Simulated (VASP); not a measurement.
Write an ASE script for VASP 6.6.1 that does the following.

```yaml
Task: single point
Functional: PBE
Potentials_or_basis: VASP PAW PBE potentials, release 64 (Zn, Li_sv)
Cutoff: 520 eV
k_mesh: 7 × 7 × 7
Occupations: gaussian, width 0.02 eV
Spin: no spin polarisation
Further_INCAR_settings: ALGO = Normal; EDIFF = 1.00e-06; NBANDS = 23
```

The structure of LiZn lies in LiZn.cif:

```cif
data_LiZn
_cell_length_a 6.23400000
_cell_length_b 6.23400000
_cell_length_c 6.23400000
_cell_angle_alpha 90.00000000
_cell_angle_beta 90.00000000
_cell_angle_gamma 90.00000000
_space_group_name_H-M_alt 'Fd-3m'
_space_group_name_Hall 'F 4d 2 3 -1d'
_space_group_IT_number 227
loop_
_space_group_symop_operation_xyz
'x,y,z'
'-y+1/4,x+1/4,z+1/4'
'-x,-y+1/2,z+1/2'
'y+3/4,-x+1/4,z+3/4'
'x,-y,-z'
'-y+1/4,-x+3/4,-z+3/4'
'-x,y+1/2,-z+1/2'
'y+3/4,x+3/4,-z+1/4'
'z,x,y'
'z+1/4,-y+1/4,x+1/4'
'z+1/2,-x,-y+1/2'
'z+3/4,y+3/4,-x+1/4'
'-z,x,-y'
'-z+3/4,-y+1/4,-x+3/4'
'-z+1/2,-x,y+1/2'
'-z+1/4,y+3/4,x+3/4'
'y,z,x'
'x+1/4,z+1/4,-y+1/4'
'-y+1/2,z+1/2,-x'
'-x+1/4,z+3/4,y+3/4'
'-y,-z,x'
'-x+3/4,-z+3/4,-y+1/4'
'y+1/2,-z+1/2,-x'
'x+3/4,-z+1/4,y+3/4'
'-x+1/4,-y+1/4,-z+1/4'
'y,-x,-z'
'x+1/4,y+3/4,-z+3/4'
'-y+1/2,x,-z+1/2'
'-x+1/4,y+1/4,z+1/4'
'y,x+1/2,z+1/2'
'x+1/4,-y+3/4,z+3/4'
'-y+1/2,-x+1/2,z'
'-z+1/4,-x+1/4,-y+1/4'
'-z,y,-x'
'-z+3/4,x+1/4,y+3/4'
'-z+1/2,-y+1/2,x'
'z+1/4,-x+1/4,y+1/4'
'z+1/2,y,x+1/2'
'z+3/4,x+1/4,-y+3/4'
'z,-y+1/2,-x+1/2'
'-y+1/4,-z+1/4,-x+1/4'
'-x,-z,y'
'y+3/4,-z+3/4,x+1/4'
'x,-z+1/2,-y+1/2'
'y+1/4,z+1/4,-x+1/4'
'x+1/2,z+1/2,y'
'-y+3/4,z+3/4,x+1/4'
'-x+1/2,z,-y+1/2'
'x,y+1/2,z+1/2'
'-y+1/4,x+3/4,z+3/4'
'-x,-y,z'
'y+3/4,-x+3/4,z+1/4'
'x,-y+1/2,-z+1/2'
'-y+1/4,-x+1/4,-z+1/4'
'-x,y,-z'
'y+3/4,x+1/4,-z+3/4'
'z,x+1/2,y+1/2'
'z+1/4,-y+3/4,x+3/4'
'z+1/2,-x+1/2,-y'
'z+3/4,y+1/4,-x+3/4'
'-z,x+1/2,-y+1/2'
'-z+3/4,-y+3/4,-x+1/4'
'-z+1/2,-x+1/2,y'
'-z+1/4,y+1/4,x+1/4'
'y,z+1/2,x+1/2'
'x+1/4,z+3/4,-y+3/4'
'-y+1/2,z,-x+1/2'
'-x+1/4,z+1/4,y+1/4'
'-y,-z+1/2,x+1/2'
'-x+3/4,-z+1/4,-y+3/4'
'y+1/2,-z,-x+1/2'
'x+3/4,-z+3/4,y+1/4'
'-x+1/4,-y+3/4,-z+3/4'
'y,-x+1/2,-z+1/2'
'x+1/4,y+1/4,-z+1/4'
'-y+1/2,x+1/2,-z'
'-x+1/4,y+3/4,z+3/4'
'y,x,z'
'x+1/4,-y+1/4,z+1/4'
'-y+1/2,-x,z+1/2'
'-z+1/4,-x+3/4,-y+3/4'
'-z,y+1/2,-x+1/2'
'-z+3/4,x+3/4,y+1/4'
'-z+1/2,-y,x+1/2'
'z+1/4,-x+3/4,y+3/4'
'z+1/2,y+1/2,x'
'z+3/4,x+3/4,-y+1/4'
'z,-y,-x'
'-y+1/4,-z+3/4,-x+3/4'
'-x,-z+1/2,y+1/2'
'y+3/4,-z+1/4,x+3/4'
'x,-z,-y'
'y+1/4,z+3/4,-x+3/4'
'x+1/2,z,y+1/2'
'-y+3/4,z+1/4,x+3/4'
'-x+1/2,z+1/2,-y'
'x+1/2,y,z+1/2'
'-y+3/4,x+1/4,z+3/4'
'-x+1/2,-y+1/2,z'
'y+1/4,-x+1/4,z+1/4'
'x+1/2,-y,-z+1/2'
'-y+3/4,-x+3/4,-z+1/4'
'-x+1/2,y+1/2,-z'
'y+1/4,x+3/4,-z+3/4'
'z+1/2,x,y+1/2'
'z+3/4,-y+1/4,x+3/4'
'z,-x,-y'
'z+1/4,y+3/4,-x+3/4'
'-z+1/2,x,-y+1/2'
'-z+1/4,-y+1/4,-x+1/4'
'-z,-x,y'
'-z+3/4,y+3/4,x+1/4'
'y+1/2,z,x+1/2'
'x+3/4,z+1/4,-y+3/4'
'-y,z+1/2,-x+1/2'
'-x+3/4,z+3/4,y+1/4'
'-y+1/2,-z,x+1/2'
'-x+1/4,-z+3/4,-y+3/4'
'y,-z+1/2,-x+1/2'
'x+1/4,-z+1/4,y+1/4'
'-x+3/4,-y+1/4,-z+3/4'
'y+1/2,-x,-z+1/2'
'x+3/4,y+3/4,-z+1/4'
'-y,x,-z'
'-x+3/4,y+1/4,z+3/4'
'y+1/2,x+1/2,z'
'x+3/4,-y+3/4,z+1/4'
'-y,-x+1/2,z+1/2'
'-z+3/4,-x+1/4,-y+3/4'
'-z+1/2,y,-x+1/2'
'-z+1/4,x+1/4,y+1/4'
'-z,-y+1/2,x+1/2'
'z+3/4,-x+1/4,y+3/4'
'z,y,x'
'z+1/4,x+1/4,-y+1/4'
'z+1/2,-y+1/2,-x'
'-y+3/4,-z+1/4,-x+3/4'
'-x+1/2,-z,y+1/2'
'y+1/4,-z+3/4,x+3/4'
'x+1/2,-z+1/2,-y'
'y+3/4,z+1/4,-x+3/4'
'x,z+1/2,y+1/2'
'-y+1/4,z+3/4,x+3/4'
'-x,z,-y'
'x+1/2,y+1/2,z'
'-y+3/4,x+3/4,z+1/4'
'-x+1/2,-y,z+1/2'
'y+1/4,-x+3/4,z+3/4'
'x+1/2,-y+1/2,-z'
'-y+3/4,-x+1/4,-z+3/4'
'-x+1/2,y,-z+1/2'
'y+1/4,x+1/4,-z+1/4'
'z+1/2,x+1/2,y'
'z+3/4,-y+3/4,x+1/4'
'z,-x+1/2,-y+1/2'
'z+1/4,y+1/4,-x+1/4'
'-z+1/2,x+1/2,-y'
'-z+1/4,-y+3/4,-x+3/4'
'-z,-x+1/2,y+1/2'
'-z+3/4,y+1/4,x+3/4'
'y+1/2,z+1/2,x'
'x+3/4,z+3/4,-y+1/4'
'-y,z,-x'
'-x+3/4,z+1/4,y+3/4'
'-y+1/2,-z+1/2,x'
'-x+1/4,-z+1/4,-y+1/4'
'y,-z,-x'
'x+1/4,-z+3/4,y+3/4'
'-x+3/4,-y+3/4,-z+1/4'
'y+1/2,-x+1/2,-z'
'x+3/4,y+1/4,-z+3/4'
'-y,x+1/2,-z+1/2'
'-x+3/4,y+3/4,z+1/4'
'y+1/2,x,z+1/2'
'x+3/4,-y+1/4,z+3/4'
'-y,-x,z'
'-z+3/4,-x+3/4,-y+1/4'
'-z+1/2,y+1/2,-x'
'-z+1/4,x+3/4,y+3/4'
'-z,-y,x'
'z+3/4,-x+3/4,y+1/4'
'z,y+1/2,x+1/2'
'z+1/4,x+3/4,-y+3/4'
'z+1/2,-y,-x+1/2'
'-y+3/4,-z+3/4,-x+1/4'
'-x+1/2,-z+1/2,y'
'y+1/4,-z+1/4,x+1/4'
'x+1/2,-z,-y+1/2'
'y+3/4,z+3/4,-x+1/4'
'x,z,y'
'-y+1/4,z+1/4,x+1/4'
'-x,z+1/2,-y+1/2'
loop_
_atom_site_label
_atom_site_type_symbol
_atom_site_symmetry_multiplicity
_atom_site_Wyckoff_symbol
_atom_site_fract_x
_atom_site_fract_y
_atom_site_fract_z
_atom_site_occupancy
Zn1 Zn 8 b 0.2500000000 0.7500000000 0.2500000000 1
Li1 Li 8 a 0.2500000000 0.2500000000 0.2500000000 1
```

These files were run (other wordings do the same):

run.py

```python
from ase.calculators.vasp import Vasp
from ase.dft.bandgap import bandgap
from ase.io import read

atoms = read('LiZn.cif', primitive_cell=True, subtrans_included=False)
calc = Vasp(
    directory='calc',
    xc='pbe',
    pp='PBE',
    setups='recommended',
    prec='Accurate',
    encut=520,
    ediff=1e-06,
    ismear=0,
    sigma=0.02,
    lreal=False,
    lasph=True,
    nelm=100,
    algo='Normal',
    isif=2,
    lwave=False,
    lcharg=False,
    kpts=[7, 7, 7],
    gamma=True,
    nbands=23,
)
atoms.calc = calc

print('energy (eV):', atoms.get_potential_energy())
print('free energy (eV):', atoms.get_potential_energy(force_consistent=True))
print('forces (eV/A):')
print(atoms.get_forces())
print('stress (eV/A^3, Voigt):', atoms.get_stress())
print('Fermi level (eV):', calc.get_fermi_level())
gap, top, bottom = bandgap(calc)
print('band gap (eV):', gap, 'from (spin, k, band)', top, 'to', bottom)
```

Potentials or basis: VASP PAW PBE potentials, release 64 (Zn, Li_sv).

Launch:

```sh
$ python run.py
```

Results of the run:

The band gap on the k mesh is none (metal or under the smearing width).

Wall time 28 s on 1 thread of AMD EPYC 9R14 (Zen 4), with other jobs on the host, peak memory 0.17 GiB.
